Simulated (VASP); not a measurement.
# CdTe (Cmc2_1) in VASP: further runs

Runs on CdTe. Level: PBEsol. Tasks: single point.

All numbers are computed with VASP 6.6.1; they aren't measurements. Logs are shortened: lines on timing, memory, paths and dates and some standing lists are left out, and cuts for length are marked.

### Step 1. Starting point

Symmetry: Cmc2_1, No. 36, orthorhombic system. Conventional cell: a = 4.721 Å, b = 8.072 Å, c = 7.637 Å, α = 90.00°, β = 90.00°, γ = 90.00°. Te (site symmetry m) is surrounded by 4 Cd at 2.86 to 2.88 Å. Cd (site symmetry m) has 4 Te at 2.86 to 2.88 Å as nearest neighbours.

Measurements of this composition are mostly on another form, of space group No. 216.

### Step 2. Single point, PBEsol

File INCAR:

```
ALGO = Fast ; EDIFF = 1E-7
ENCUT = 520 ; GGA = PS
ISIF = 2 ; ISMEAR = 0
LASPH = True ; LCHARG = False
LREAL = False ; LWAVE = False
NELM = 60 ; PREC = Accurate
SIGMA = 0.02
```

File KPOINTS:

```
k-points
0
Gamma
  7 7 4
```

File POSCAR:

```
CdTe
4.6758
    0.504842166046     -0.863199880234      0.000000000000
    0.504842166046      0.863199880234      0.000000000000
    0.000000000000      0.000000000000      1.633282646820
Te Cd
2 2
Direct
    0.1821900000      0.8178100000      0.6248270000
    0.8178100000      0.1821900000      0.1248270000
    0.8484730000      0.1515270000      0.5001730000
    0.1515270000      0.8484730000      0.0001730000
```

Potentials or basis: VASP PAW PBE potentials, release 54 (Te, Cd).

Run with:

```
$ cat potpaw_PBE.54/Te/POTCAR potpaw_PBE.54/Cd/POTCAR > POTCAR
$ mpirun -np 1 vasp_std > vasp.out
```

OUTCAR:

```text
EDIFF = 1E-7
   ENCUT = 520
   GGA = PS
   ISIF = 2
   ISMEAR = 0
   LASPH = True
   LREAL = False
   NELM = 60
   PREC = Accurate

 ion  position               nearest neighbor table
   1  0.182  0.818  0.625-   3 2.86   4 2.88   3 2.88   3 2.88
   2  0.818  0.182  0.125-   4 2.86   3 2.88   4 2.88   4 2.88
   3  0.848  0.152  0.500-   1 2.86   2 2.88   1 2.88   1 2.88
   4  0.152  0.848  0.000-   2 2.86   1 2.88   2 2.88   2 2.88

  LATTYP: Found a base centered orthorhombic cell.
 ALAT       =     4.7210820000
 B/A-ratio  =     1.7098410915
 C/A-ratio  =     1.6176171056

  Lattice vectors:

 A1 = (   2.3605410000,  -4.0361500000,   0.0000000000)
 A2 = (   2.3605410000,   4.0361500000,   0.0000000000)
 A3 = (   0.0000000000,   0.0000000000,   7.6369030000)

Analysis of symmetry for initial positions (statically):
=====================================================================
 Subroutine PRICEL returns:
 Original cell was already a primitive cell.

 Routine SETGRP: Setting up the symmetry group for a
 base centered orthorhombic supercell.

 Subroutine GETGRP returns: Found  4 space group operations
 (whereof  2 operations were pure point group operations)
 out of a pool of  8 trial point group operations.

The static configuration has the point symmetry C_1h.
 The point group associated with its full space group is C_2v.

Analysis of symmetry for dynamics (positions and initial velocities):
=====================================================================
 Subroutine PRICEL returns:
 Original cell was already a primitive cell.

 Routine SETGRP: Setting up the symmetry group for a
 base centered orthorhombic supercell.

 Subroutine GETGRP returns: Found  4 space group operations
 (whereof  2 operations were pure point group operations)
 out of a pool of  8 trial point group operations.

The dynamic configuration has the point symmetry C_1h.
 The point group associated with its full space group is C_2v.

 Subroutine INISYM returns: Found  4 space group operations
 (whereof  2 operations are pure point group operations),
 and found     1 'primitive' translations

----------------------------------------------------------------------------------------

                                     Primitive cell

  volume of cell :     145.5211

  direct lattice vectors                    reciprocal lattice vectors
     2.360541000 -4.036150000  0.000000000     0.211815851 -0.123880431  0.000000000
     2.360541000  4.036150000  0.000000000     0.211815851  0.123880431  0.000000000
     0.000000000  0.000000000  7.636903000     0.000000000  0.000000000  0.130943132

  length of vectors
     4.675752414  4.675752414  7.636903000     0.245381979  0.245381979  0.130943132

  position of ions in fractional coordinates (direct lattice)
     0.182190000  0.817810000  0.624827000
     0.817810000  0.182190000  0.124827000
     0.848473000  0.151527000  0.500173000
     0.151527000  0.848473000  0.000173000

  ion indices of the primitive-cell ions
   primitive index   ion index
                 1           1
                 2           2
                 3           3
                 4           4

----------------------------------------------------------------------------------------

 KPOINTS: k-points

Automatic generation of k-mesh.
 Grid dimensions read from file:
 generate k-points for:    7    7    4

 Generating k-lattice:

  Cartesian coordinates                     Fractional coordinates (reciprocal lattice)
     0.030259407 -0.017697204  0.000000000     0.142857143  0.000000000  0.000000000
     0.030259407  0.017697204  0.000000000     0.000000000  0.142857143  0.000000000
     0.000000000  0.000000000  0.032735783     0.000000000  0.000000000  0.250000000

  Length of vectors
     0.035054568  0.035054568  0.032735783

  Shift w.r.t. Gamma in fractional coordinates (k-lattice)
     0.000000000  0.000000000  0.000000000

 Subroutine IBZKPT returns following result:
 ===========================================

 Found     48 irreducible k-points:

 Following reciprocal coordinates:
            Coordinates               Weight
  0.000000  0.000000  0.000000      1.000000
  0.142857 -0.000000  0.000000      4.000000
  0.285714 -0.000000  0.000000      4.000000
  0.428571 -0.000000  0.000000      4.000000
  0.142857  0.142857  0.000000      2.000000
  0.285714  0.142857  0.000000      4.000000
[... 16 lines left out ...]
  0.428571  0.142857  0.250000      8.000000
 -0.428571  0.142857  0.250000      8.000000
 [... further k-points ...]
   k-points           NKPTS =     48   k-points in BZ     NKDIM =     48   number of bands    NBANDS=     22
   number of dos      NEDOS =    301   number of ions     NIONS =      4
   total plane-waves  NPLWV =  77760
   dimension x,y,z NGX =    36 NGY =   36 NGZ =   60
   dimension x,y,z NGXF=    72 NGYF=   72 NGZF=  120
   ions per type =               2   2
   NGX,Y,Z   is equivalent  to a cutoff of  12.80, 12.80, 13.06 a.u.
   NGXF,Y,Z  is equivalent  to a cutoff of  25.60, 25.60, 26.12 a.u.
 SYSTEM =  unknown system
   PREC   = accura    normal or accurate (medium, high low for compatibility)
   ISTART =      0    job   : 0-new  1-cont  2-samecut
   ICHARG =      2    charge: 1-file 2-atom 10-const
   ISPIN  =      1    spin polarized calculation?
   LNONCOLLINEAR =      F non collinear calculations
   LSORBIT =      F    spin-orbit coupling
   LASPH  =      T    aspherical Exc in radial PAW
   ENCUT  =  520.0 eV  38.22 Ry    6.18 a.u.   8.69  8.69 14.20*2*pi/ulx,y,z
   NELM   =     60;   NELMIN=  2; NELMDL= -5     # of ELM steps
   EDIFF  = 0.1E-06   stopping-criterion for ELM
   LREAL  =      F    real-space projection
   EDIFFG = 0.1E-05   stopping-criterion for IOM
   NSW    =      0    number of steps for IOM
   IBRION =     -1    ionic relax: 0-MD 1-quasi-New 2-CG
   NFREE  =      0    steps in history (QN), initial steepest desc. (CG)
   ISIF   =      2    stress and relaxation
   ISYM   =      2    0-nonsym 1-usesym 2-fastsym
   POTIM  = 0.5000    time-step for ionic-motion
   TEBEG  =    0.0;   TEEND  =   0.0 temperature during run
   PSTRESS=    0.0 pullay stress
   NELECT =      36.0000    total number of electrons
   NUPDOWN=      -1.0000    fix difference up-down
   EMIN   =  10.00;   EMAX   =-10.00  energy-range for DOS
   EFERMI =   0.00;   METHOD = LEGACY
   ISMEAR =     0;   SIGMA  =   0.02  broadening in eV -4-tet -1-fermi 0-gaus
   EFERMI_NEDOS =   21; number of points for ismear=-14 and -15
   IALGO  =     68    algorithm
   IMIX   =      4    mixing-type and parameters
     AMIX     =   0.40;   BMIX     =  1.00
     AMIX_MAG =   1.60;   BMIX_MAG =  1.00
  volume/ion in A,a.u.               =      36.38       245.51
  Fermi-wavevector in a.u.,A,eV,Ry     =   1.027701  1.942074 14.370068  1.056170
  Thomas-Fermi vector in A             =   2.161660
   LORBIT       =      0    0 simple, 1 ext, 2 COOP (PROOUT), +10 PAW based schemes
   GGA     = PS    functional components
   LHFCALC =     F    Hartree Fock is set to
   AEXX    =    0.0000 exact exchange contribution
   IVDW    =     0    specifies the selected vdW correction
   LEPSILON=     F    determine dielectric tensor
   LRPA    =     F    only Hartree local field effects (RPA)
 non-spin polarized calculation
 RMM-DIIS sequential band-by-band and
 Gauss-broadening in eV      SIGMA  =   0.02
  energy-cutoff  :      520.00
  volume of cell :      145.52
 maximum number of plane-waves:      3943
   NGX = 17   NGY = 17   NGZ = 29

 number of electron      35.9999994 magnetization

 Free energy of the ion-electron system (eV)
  ---------------------------------------------------
  ext. energy  EPLUGINS =         0.00000000
  ---------------------------------------------------
  free energy    TOTEN  =       -10.89470305 eV

  energy without entropy =      -10.89470305  energy(sigma->0) =      -10.89470305

 E-fermi :   1.7820     XC(G=0):  -8.4835

 val. band max:        1.6470543980   @ k =   0.0000   0.0000   0.0000
 cond. band min:       2.1496655364   @ k =   0.0000   0.0000   0.0000
 fundamental gap:      0.5026111384
 Fermi energy:         1.7819954410

 k-point     1 :       0.0000    0.0000    0.0000
  band No.  band energies     occupation
      1      -9.2185      2.00000
      2      -8.8614      2.00000
      3      -6.4127      2.00000
      4      -6.4122      2.00000
      5      -6.3969      2.00000
      6      -6.3697      2.00000
[... 14 lines left out ...]
     21       5.9922      0.00000
     22       6.3330      0.00000

 k-point     2 :       0.1429   -0.0000    0.0000
  band No.  band energies     occupation
      1      -9.1602      2.00000
      2      -8.8371      2.00000
      3      -6.3998      2.00000
      4      -6.3981      2.00000
      5      -6.3597      2.00000
      6      -6.3521      2.00000
[... 14 lines left out ...]
     21       5.7626      0.00000
     22       6.4401      0.00000

 k-point     3 :       0.2857   -0.0000    0.0000
  band No.  band energies     occupation
      1      -9.0215      2.00000
      2      -8.7894      2.00000
      3      -6.3760      2.00000
      4      -6.3742      2.00000
      5      -6.3185      2.00000
      6      -6.3131      2.00000
[... 14 lines left out ...]
     21       6.1092      0.00000
     22       6.3715      0.00000
[... 476 lines left out ...]
 k-point    23 :       0.4286    0.1429    0.2500
  band No.  band energies     occupation
      1      -8.8358      2.00000
      2      -8.7770      2.00000
      3      -6.3526      2.00000
      4      -6.3445      2.00000
      5      -6.3020      2.00000
      6      -6.2940      2.00000
[... 14 lines left out ...]
     21       5.9594      0.00000
     22       6.1000      0.00000

 k-point    24 :      -0.4286    0.1429    0.2500
  band No.  band energies     occupation
      1      -8.8988      2.00000
      2      -8.7860      2.00000
      3      -6.3576      2.00000
      4      -6.3513      2.00000
      5      -6.3112      2.00000
      6      -6.3007      2.00000
[... 14 lines left out ...]
     21       5.8565      0.00000
     22       6.2248      0.00000

 [... further k-points ...]

------------------------ aborting loop because EDIFF is reached ----------------------------------------

  FORCE on cell =-STRESS in cart. coord.  units (eV):
  Direction    XX          YY          ZZ          XY          YZ          ZX
  --------------------------------------------------------------------------------------
  -------------------------------------------------------------------------------------
  Total       -1.9556317     -2.0563116     -1.8614003      0.0000000      0.0000000      0.0000000
  in kB      -21.5313637    -22.6398418    -20.4938831      0.0000000      0.0000000      0.0000000
  external PRESSURE =     -21.5550295 kB  Pullay stress =       0.0000000 kB

 VOLUME and BASIS-vectors are now :
 -----------------------------------------------------------------------------
  energy-cutoff  :      520.00
  volume of cell :      145.52
      direct lattice vectors                 reciprocal lattice vectors
     2.360541000 -4.036150000  0.000000000     0.211815851 -0.123880431  0.000000000
     2.360541000  4.036150000  0.000000000     0.211815851  0.123880431  0.000000000
     0.000000000  0.000000000  7.636903000     0.000000000  0.000000000  0.130943132

 POSITION                                       TOTAL-FORCE (eV/Angst)
 -----------------------------------------------------------------------------------
      2.36054      2.56546      4.77174         0.000000      0.073114      0.008244
      2.36054     -2.56546      0.95329         0.000000     -0.073114      0.008244
      2.36054     -2.81298      3.81977         0.000000      0.032993     -0.008244
      2.36054      2.81298      0.00132         0.000000     -0.032993     -0.008244
 -----------------------------------------------------------------------------------
    total drift:                                0.000000     -0.000000      0.000378

  FREE ENERGIE OF THE ION-ELECTRON SYSTEM (eV)
  ---------------------------------------------------
  free  energy   TOTEN  =       -10.8947030481 eV

  energy  without entropy=      -10.8947030481  energy(sigma->0) =      -10.89470305
```

Run time: 67 s. Hardware: 1 thread of Intel Xeon 6975P-C (Granite Rapids), shared host; peak memory 0.35 GiB.

What came out:

```
Free energy            : -10.8947 eV
Pressure               : -2.2 GPa
Largest force          : 0.074 eV/Å
Band gap on the k mesh : 0.50 eV, direct
```

Forces on the atoms (eV/Å):
```
Te   0.000  0.073  0.008
Te   0.000 -0.073  0.008
Cd   0.000  0.033 -0.008
Cd   0.000 -0.033 -0.008
```

Levels at points of the mesh, in eV from the valence-band top:
```tsv
k point	band 14	band 15	band 16	band 17	band 18	band 19	band 20	band 21	band 22
(0.00, 0.00, 0.00)	-0.76	-0.70	-0.03	-0.03	0.00	0.50	1.47	4.35	4.69
(0.00, 0.00, 0.50)	-2.60	-0.41	-0.41	-0.38	-0.38	1.82	1.82	4.84	4.85
```

Caveat: the PAW data sets were made with another functional, which shifts forces and pressure a little; spin-orbit coupling is left out, which moves the levels of the heavy elements.

### Step 3. Single point, PBEsol

File run.py:

```python
from ase.calculators.vasp import Vasp
from ase.dft.bandgap import bandgap
from ase.io import read

atoms = read('CdTe.cif')
calc = Vasp(
    directory='calc',
    xc='pbesol',
    pp='PBE',
    setups='recommended',
    pp_version='54',
    prec='Accurate',
    encut=520,
    ediff=1e-06,
    ismear=0,
    sigma=0.02,
    lreal=False,
    lasph=True,
    nelm=80,
    algo='Fast',
    isif=2,
    lwave=False,
    lcharg=False,
    kpts=[7, 7, 4],
    gamma=True,
)
atoms.calc = calc

print('energy (eV):', atoms.get_potential_energy())
print('free energy (eV):', atoms.get_potential_energy(force_consistent=True))
print('forces (eV/A):')
print(atoms.get_forces())
print('stress (eV/A^3, Voigt):', atoms.get_stress())
print('Fermi level (eV):', calc.get_fermi_level())
gap, top, bottom = bandgap(calc)
print('band gap (eV):', gap, 'from (spin, k, band)', top, 'to', bottom)
```

File CdTe.cif:

```cif
data_CdTe
_cell_length_a 4.67575241
_cell_length_b 4.67575241
_cell_length_c 7.63690300
_cell_angle_alpha 90.00000000
_cell_angle_beta 90.00000000
_cell_angle_gamma 119.35756683
_space_group_name_H-M_alt 'P1'
_space_group_name_Hall 'P 1'
_space_group_IT_number 1
loop_
_space_group_symop_operation_xyz
'x,y,z'
loop_
_atom_site_label
_atom_site_type_symbol
_atom_site_symmetry_multiplicity
_atom_site_Wyckoff_symbol
_atom_site_fract_x
_atom_site_fract_y
_atom_site_fract_z
_atom_site_occupancy
Te1 Te 1 a 0.1821900000 0.8178100000 0.6248270000 1
Te2 Te 1 a 0.8178100000 0.1821900000 0.1248270000 1
Cd1 Cd 1 a 0.8484730000 0.1515270000 0.5001730000 1
Cd2 Cd 1 a 0.1515270000 0.8484730000 0.0001730000 1
```

Potentials or basis: VASP PAW PBE potentials, release 54 (Te, Cd).

Run with:

```
$ python run.py
```

Wall time 56 s (1 thread of Intel Xeon 6975P-C (Granite Rapids), shared host); peak memory 0.34 GiB.

It converged, with:

- Free energy: -10.8947 eV
- Pressure: -2.1 GPa
- Largest force: 0.074 eV/Å
- Band gap on the k mesh: 0.50 eV, direct

Forces in eV/Å, atoms in the order of the input:
```
Te  -0.063  0.037  0.008
Te   0.063 -0.037  0.008
Cd  -0.028  0.017 -0.008
Cd   0.028 -0.017 -0.008
```

Stress tensor (GPa, compression positive):
```
-2.22  0.05  0.00
 0.05 -2.16  0.00
 0.00  0.00 -2.03
```

Levels at points of the mesh, in eV from the valence-band top:
```tsv
k point	band 14	band 15	band 16	band 17	band 18	band 19	band 20	band 21	band 22
(0.00, 0.00, 0.00)	-0.76	-0.70	-0.03	-0.03	0.00	0.50	1.47	4.35	4.69
(0.00, 0.00, 0.50)	-2.60	-0.41	-0.41	-0.38	-0.38	1.82	1.82	4.85	4.85
```

Caveat: the PAW data sets were made with another functional, which shifts forces and pressure a little; spin-orbit coupling is left out, which moves the levels of the heavy elements. Expect the measured gap to be larger: semilocal functionals such as PBEsol lack the derivative discontinuity.
